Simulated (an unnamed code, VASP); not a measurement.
Two plane-wave programs on SrTe

Contents of INCAR:

```
ALGO = Fast
EDIFF = 1E-7
ENCUT = 520
GGA = PS
ISIF = 2
ISMEAR = 0
LASPH = T
LCHARG = F
LREAL = F
LWAVE = F
NBANDS = 15
NELM = 100
PREC = Accurate
SIGMA = 0.03
```

Contents of KPOINTS:

```
k-points
0
Gamma
  8 8 8
```

POSCAR

```
SrTe
1.0
    4.0879160000     -0.0408791600      0.0000000000
   -0.0408791600      4.0879160000      0.0000000000
    0.0000000000      0.0000000000      4.0879160000
Sr Te
1 1
Direct
    0.0000000000      0.0000000000      0.0000000000
    0.5000000000      0.5000000000      0.5000000000
```

Input for the unnamed code:

```yaml
crystal:
  lattice:
    - [4.087916, -0.04087916, 0.0]
    - [-0.04087916, 4.087916, 0.0]
    - [0.0, 0.0, 4.087916]
  atoms:
    - { symbol: Sr, position: [0.0, 0.0, 0.0] }
    - { symbol: Te, position: [0.5, 0.5, 0.5] }
basis:
  ecutwfc: 420
kpoints:
  mp_grid: { grid: [8, 8, 8] }
hamiltonian:
  xc: pbesol
scf:
  occupations: { method: gaussian, width: 0.03 }
output:
  forces: true
  stress: true
  eigenvalues: true
```

Change from the starting cell: strain -0.0200 x Voigt [0, 0, 0, 0, 0, 1], atoms carried along.

Alike in both runs: task single point; functional PBEsol; k mesh 8 × 8 × 8; occupations gaussian, width 0.03 eV; no spin polarisation.

|  | VASP | unnamed code |
| --- | --- | --- |
| version | VASP 6.6.1 | unnamed code |
| potentials or method | VASP PAW PBE potentials, release 64 (Sr_sv, Te) | scalar-relativistic, plane waves, PAW |
| plane-wave cutoff (eV) | 520 | 420 |
| valence electrons in the cell | 16 | 26 |

```csv
,VASP,unnamed code,unnamed code less VASP
gap on the k mesh at the Fermi level (eV),0.38,0.40,+0.023
least direct gap on the mesh (eV),0.38,0.40,+0.022
pressure (GPa),-1.7,-1.9,-0.14
```

The two sets of potentials don't hold the same shells in valence.

Caveats: the PAW data sets were made with another functional, which shifts forces and pressure a little (VASP); spin-orbit coupling is left out, which moves the levels of the heavy elements. A k mesh can miss the band edges.
